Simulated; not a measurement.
BaAl15O24: frames of a relaxation, Ba_Al, charge +0, atoms relaxed at the host's cell

Computed with a plane-wave PAW code (scalar-relativistic, PAW set soft_2): PBEsol, collinear spin, 420 eV cutoff, k-mesh 2×2×2 shifted by half a step.

Positions in Å and forces in eV/Å; free energies count from the last frame.

```
40
Lattice="4.774 2.756 -4.338 0.000 -5.512 -4.338 -4.774 2.756 -4.338" Properties=species:S:1:pos:R:3:forces:R:3 pbc="T T T" step=1 dE=13.542eV
Ba    2.387    1.378   -6.751    0.000    0.000   -7.168
Al   -2.387    1.378   -6.751   -0.092    0.035   -0.069
Al    0.000   -2.756   -6.751    0.076    0.062   -0.069
Al    0.000    0.000  -11.090    0.015   -0.097   -0.069
Al    2.387    1.378   -4.094    0.000    0.000    1.329
Al   -2.387    1.378   -4.094   -0.155    0.321   -0.133
Al    0.000   -2.756   -4.094    0.355   -0.026   -0.133
Al    0.000    0.000   -8.433   -0.200   -0.294   -0.133
Al   -2.387   -1.378   -8.921    0.000    0.000    0.025
Al    2.387   -1.378   -8.921   -0.018   -0.072    0.126
Al    0.000    2.756   -8.921   -0.054    0.052    0.126
Al    0.000    0.000   -4.582    0.072    0.021    0.126
Al   -2.387   -1.378   -6.263    0.000    0.000   -0.129
Al    2.387   -1.378   -6.263    0.009   -0.946    0.128
Al    0.000    2.756   -6.263   -0.824    0.466    0.128
Al    0.000    0.000   -1.925    0.815    0.481    0.128
O    -1.460    0.000   -9.761    0.024   -0.009   -0.014
O    -1.460   -2.756   -5.423   -0.038    0.076    0.082
O    -3.847    1.378   -5.423   -0.109    0.068   -0.231
O     0.927    1.378   -5.423   -7.558   -0.013    7.173
O     1.657   -2.643   -7.592    0.045   -0.242   -0.045
O    -3.117   -2.643   -7.592    0.017    0.105    0.032
O    -0.730   -1.265   -3.254   12.938    0.924   -5.336
O    -0.730    1.492   -7.592    0.255   -0.145    0.269
O    -1.657    2.643   -5.423   -0.020   -0.016   -0.014
O     3.117    2.643   -5.423    3.768    6.552    7.173
O     0.730    1.265   -9.761    0.085   -0.005    0.082
O     0.730   -1.492   -5.423    0.114    0.061   -0.231
O     0.730   -4.021   -5.423   -0.004    0.025   -0.014
O     0.730   -1.265   -9.761   -0.005   -0.129   -0.231
O     3.117    0.114   -5.423    3.790   -6.539    7.173
O    -1.657    0.114   -5.423   -0.047   -0.071    0.082
O    -0.730    4.021   -7.592   -0.233    0.082   -0.045
O    -0.730    1.265   -3.254   -0.253   -0.149    0.269
O    -3.117   -0.114   -7.592    0.083   -0.067    0.032
O     1.657   -0.114   -7.592   -5.669  -11.667   -5.336
O     1.460    0.000   -3.254    0.187    0.160   -0.045
O     1.460    2.756   -7.592   -7.269   10.742   -5.336
O     3.847   -1.378   -7.592   -0.002    0.294    0.269
O    -0.927   -1.378   -7.592   -0.099   -0.038    0.032
```

```
40
Lattice="4.774 2.756 -4.338 0.000 -5.512 -4.338 -4.774 2.756 -4.338" Properties=species:S:1:pos:R:3:forces:R:3 pbc="T T T" step=3 dE=0.978eV
Ba    2.387    1.378   -7.052    0.000    0.000   -2.082
Al   -2.381    1.375   -6.755   -0.293   -0.005   -0.217
Al   -0.006   -2.760   -6.755    0.142    0.256   -0.217
Al    0.000    0.007  -11.094    0.151   -0.251   -0.217
Al    2.387    1.378   -4.070    0.000    0.000   -0.493
Al   -2.388    1.447   -4.122    0.034    0.378   -0.223
Al    0.060   -2.790   -4.122    0.311   -0.219   -0.223
Al   -0.059   -0.035   -8.461   -0.345   -0.160   -0.223
Al   -2.387   -1.378   -8.914    0.000    0.000    0.228
Al    2.379   -1.408   -8.923   -0.060   -0.273   -0.293
Al   -0.022    2.778   -8.923   -0.207    0.189   -0.293
Al    0.030    0.008   -4.585    0.267    0.085   -0.293
Al   -2.387   -1.378   -6.258    0.000    0.000   -0.330
Al    2.382   -1.447   -6.250   -0.102   -0.034    0.147
Al   -0.057    2.795   -6.250    0.021    0.105    0.147
Al    0.063    0.030   -1.912    0.080   -0.071    0.147
O    -1.460   -0.025   -9.764    0.102   -0.129    0.152
O    -1.464   -2.753   -5.399   -0.133    0.211    0.321
O    -3.844    1.387   -5.443    0.161    0.174   -0.338
O     0.811    1.451   -5.289   -0.298    0.295    0.534
O     1.656   -2.684   -7.577    0.105   -0.752    0.292
O    -3.122   -2.614   -7.592   -0.065    0.321    0.028
O    -0.353   -1.249   -3.319    1.533   -0.012    0.181
O    -0.703    1.475   -7.567    0.301   -0.209    0.309
O    -1.679    2.655   -5.426   -0.163   -0.024    0.152
O     3.238    2.706   -5.289    0.404    0.111    0.534
O     0.735    1.266   -9.737    0.249    0.010    0.321
O     0.736   -1.499   -5.443    0.071   -0.226   -0.338
O     0.752   -4.008   -5.426    0.061    0.153    0.152
O     0.721   -1.266   -9.781   -0.231    0.052   -0.338
O     3.112   -0.023   -5.289   -0.106   -0.406    0.534
O    -1.658    0.109   -5.399   -0.116   -0.221    0.321
O    -0.766    4.042   -7.577   -0.704    0.285    0.292
O    -0.758    1.249   -3.228   -0.332   -0.157    0.309
O    -3.090   -0.123   -7.592    0.311   -0.104    0.028
O     1.482   -0.447   -7.658   -0.777   -1.321    0.181
O     1.497    0.020   -3.239    0.598    0.467    0.292
O     1.259    3.075   -7.658   -0.756    1.333    0.181
O     3.848   -1.346   -7.567    0.030    0.365    0.309
O    -0.948   -1.397   -7.592   -0.245   -0.217    0.028
```

```
40
Lattice="4.774 2.756 -4.338 0.000 -5.512 -4.338 -4.774 2.756 -4.338" Properties=species:S:1:pos:R:3:forces:R:3 pbc="T T T" step=7 dE=0.000eV
Ba    2.387    1.378   -7.360    0.000    0.000    0.004
Al   -2.396    1.403   -6.768    0.000    0.001   -0.003
Al    0.026   -2.761   -6.768    0.001   -0.001   -0.003
Al   -0.018   -0.020  -11.106   -0.001    0.000   -0.003
Al    2.387    1.378   -4.222    0.000    0.000   -0.003
Al   -2.386    1.489   -4.116    0.001    0.003    0.003
Al    0.096   -2.812   -4.116    0.002   -0.003    0.003
Al   -0.096   -0.055   -8.454   -0.004    0.000    0.003
Al   -2.387   -1.378   -8.905    0.000    0.000   -0.002
Al    2.356   -1.450   -8.939    0.000    0.000    0.002
Al   -0.047    2.819   -8.939    0.000    0.000    0.002
Al    0.078    0.010   -4.601    0.000    0.000    0.002
Al   -2.387   -1.378   -6.268    0.000    0.000   -0.008
Al    2.392   -1.441   -6.237    0.000   -0.003    0.002
Al   -0.057    2.783   -6.237   -0.003    0.002    0.002
Al    0.052    0.036   -1.898    0.003    0.001    0.002
O    -1.461   -0.022   -9.736    0.002    0.000   -0.002
O    -1.492   -2.737   -5.330    0.000   -0.001   -0.001
O    -3.813    1.411   -5.446    0.000   -0.001   -0.001
O     0.836    1.450   -5.334   -0.003    0.002   -0.001
O     1.684   -2.765   -7.564   -0.001   -0.001    0.001
O    -3.148   -2.574   -7.581   -0.001   -0.002    0.005
O    -0.214   -1.255   -3.267    0.003    0.000   -0.001
O    -0.689    1.460   -7.529    0.001   -0.001   -0.002
O    -1.675    2.654   -5.398   -0.002   -0.002   -0.002
O     3.224    2.685   -5.334    0.003    0.001   -0.001
O     0.762    1.282   -9.668   -0.001    0.001   -0.001
O     0.742   -1.538   -5.446   -0.001    0.000   -0.001
O     0.749   -4.011   -5.398   -0.001    0.002   -0.002
O     0.684   -1.252   -9.784    0.000    0.000   -0.001
O     3.100    0.000   -5.334   -0.001   -0.004   -0.001
O    -1.658    0.077   -5.330    0.001    0.000   -0.001
O    -0.850    4.058   -7.564    0.000    0.001    0.001
O    -0.778    1.244   -3.191   -0.002   -0.001   -0.002
O    -3.042   -0.121   -7.581   -0.001    0.002    0.005
O     1.407   -0.566   -7.605   -0.001   -0.002   -0.001
O     1.552    0.085   -3.226    0.001   -0.001    0.001
O     1.194    3.198   -7.605   -0.001    0.002   -0.001
O     3.854   -1.326   -7.529    0.000    0.002   -0.002
O    -0.971   -1.440   -7.581    0.002    0.000    0.005
```

Time and hardware: 5 timed runs behind this needed 4 to 88 s of wall time each (median 18 s), on 8 threads of Intel Xeon at 2.5 GHz (Skylake/Cascade Lake). For example: PBEsol single point (40 atoms), 4 s; PBEsol cell relaxation (10 atoms), 18 s; PBEsol phonon run, 84 s; PBEsol relaxation (40 atoms), 88 s. Launch command: `dft run input.yaml --threads 8 --pin off --max-ram 16384MiB --backend cpu --events-out ev --progress --plain --runs-dir out`. The times give a sense of scale, and aren't a controlled comparison. The machines were shared, and the program was a development build.
